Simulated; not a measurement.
A plane-wave DFT run (scalar-relativistic PAW potentials unless the input names others): input and command.

```yaml
crystal:
  lattice:
    - [1.6321214908, -4.327229412, 0.0]
    - [1.6321214908, 4.327229412, 0.0]
    - [0.0, 0.0, 3.1361006576]
  atoms:
    - { symbol: Nb, position: [0.8543106927, 0.1456893073, 0.75] }
    - { symbol: Nb, position: [0.1456893073, 0.8543106927, 0.25] }
    - { symbol: B, position: [0.5585030624, 0.4414969376, 0.75] }
    - { symbol: B, position: [0.4414969376, 0.5585030624, 0.25] }
basis:
  ecutwfc: 500
  precision: f64
  ecutrho_ratio: 6
kpoints:
  mp_grid: { grid: [14, 14, 14] }
hamiltonian:
  xc: r2scan
scf:
  occupations: { method: gaussian, width: 0.1 }
  algorithm: direct_min
  eigensolver: { kind: davidson }
output:
  forces: true
  eigenvalues: true
  stress: true
```

```bash
dft run input.yaml --threads 1 --pin off --max-ram 2560MiB --backend cpu --events-out ev --progress --plain --runs-dir out
```

Abridged log:
```
Basis set: ecut = 500 eV, 1109 PW (Γ), exchange–correlation on 180×180×120 points (64 copies of the dense FFT grid, shifted against one another)
Bands: 20, of which v1, the nominal top of the filled ones, is band 16 counted from 1 (15 counted from 0)
Symmetry: 8 space group operations
k-points: 456 of 2744
SCF iter   1: F=—  HF=-9443.699174 eV  |F-HF|=—  |Δ(HF+E_count)|=         —  Δρ=8.42e-3  dr2=2.10e-2  dr2_τ=2.58e-1  ethr=1.77e-3  ⟨swp⟩=5.0  Hψ=37593  notcnv=0
SCF iter   2: F=—  HF=-9443.740214 eV  |F-HF|=—  |Δ(HF+E_count)|=   4.10e-2  Δρ=4.17e-3  dr2=9.02e-3  dr2_τ=1.72e-3  ethr=6.56e-5  ⟨swp⟩=3.3  Hψ=25786  notcnv=0  defer=4
SCF iter   3: F=—  HF=-9443.736861 eV  |F-HF|=—  |Δ(HF+E_count)|=   3.35e-3  Δρ=4.92e-4  dr2=1.53e-4  dr2_τ=1.28e-5  ethr=2.10e-7  ⟨swp⟩=4.1  Hψ=42247  notcnv=0  defer=1
SCF iter   4: F=—  HF=-9443.736827 eV  |F-HF|=—  |Δ(HF+E_count)|=   3.43e-5  Δρ=5.35e-5  dr2=1.75e-6  dr2_τ=1.09e-7  ethr=6.88e-8  ⟨swp⟩=3.2  Hψ=20295  notcnv=0  defer=1
SCF iter   5: F=—  HF=-9443.736826 eV  |F-HF|=—  |Δ(HF+E_count)|=   4.75e-7  Δρ=9.79e-6  dr2=9.53e-8  dr2_τ=6.75e-9  ethr=7.87e-10  ⟨swp⟩=4.0  Hψ=24413  notcnv=0
SCF iter   6: F=-9443.736826 eV  HF=-9443.736826 eV  |F-HF|=5.18e-9  |Δ(HF+E_count)|=   2.68e-8  Δρ=2.86e-6  dr2=6.28e-9  dr2_τ=3.83e-10  ethr=4.30e-11  ⟨swp⟩=4.1  Hψ=25119  notcnv=0
the search or the solves at the SCF's close may have found levels that the self-consistency loop had missed (the run counts none). By its estimate they hold under 1e-12 electrons; where the run keeps them, the occupations were computed again with them
SCF 1 converged in 6 iterations: F = -9443.736826 eV  dr2 = 6.28e-9
  Residual-converged pass: ⟨swp⟩=2.2  Hψ=16228  notcnv=0  max |occ|·‖R‖ = 6.6e-6 eV (tolerance 6.7e-6 eV) dr2=6.37e-9  dr2_τ=3.88e-10  dr2_onsite=1.91e-10  max |Δocc| = 5.7e-9
SCF converged after 6 iterations
Stability not checked: this state was not tested for a lower state beside it, because a direct minimisation reached the state, and no test of it is asked (direct_minimisation; see scf.lower_state_search)
Free energy (F): -9443.736826 eV
Harris-Foulkes:  -9443.736826 eV  (|F-HF|=5.18e-9)
Internal energy: -9443.732495 eV  (E = F + TS)
E sigma→0 (E₀):  -9443.734661 eV
Entropy (-TS):   -0.004331 eV (-1.083 meV/atom)
Fermi energy:    18.429589 eV
--- Forces (eV/Å), atoms counted from 1 ---
  atom   1  Nb     0.00000000     0.00123365     0.00000000
  atom   2  Nb     0.00000000    -0.00123365     0.00000000
  atom   3  B      0.00000000    -0.00662143     0.00000000
  atom   4  B      0.00000000     0.00662143     0.00000000
--- Stress (GPa, compression-positive) ---
        8.847996       0.000000       0.000000
        0.000000       8.769578       0.000000
        0.000000       0.000000       8.835882
  P = ⅓ Tr σ = 8.8178 GPa (88.178 kbar)
```

Apart from outputs, empty bands and the relaxation, which only the reference makes, the input differs from a reference run on usual settings in scf.algorithm: not typed → "direct_min"; scf.eigensolver.kind: not typed → "davidson"; basis.precision: not typed → "f64"; basis.ecutrho_ratio: not typed → 6. The reference, at the same geometry, ended its own course with pressure 8.82 GPa, largest force 0.007 eV/Å, no gap on the mesh. This run converged in 6 SCF iterations with an energy at zero smearing within 0.01 meV/atom of the reference's, pressure 8.82 GPa, largest force 0.007 eV/Å, no gap on the mesh.

It took 73 s on 1 thread of Intel(R) Xeon(R) 6975P-C (Granite Rapids), with other jobs on the host, peak memory 1.5 GiB.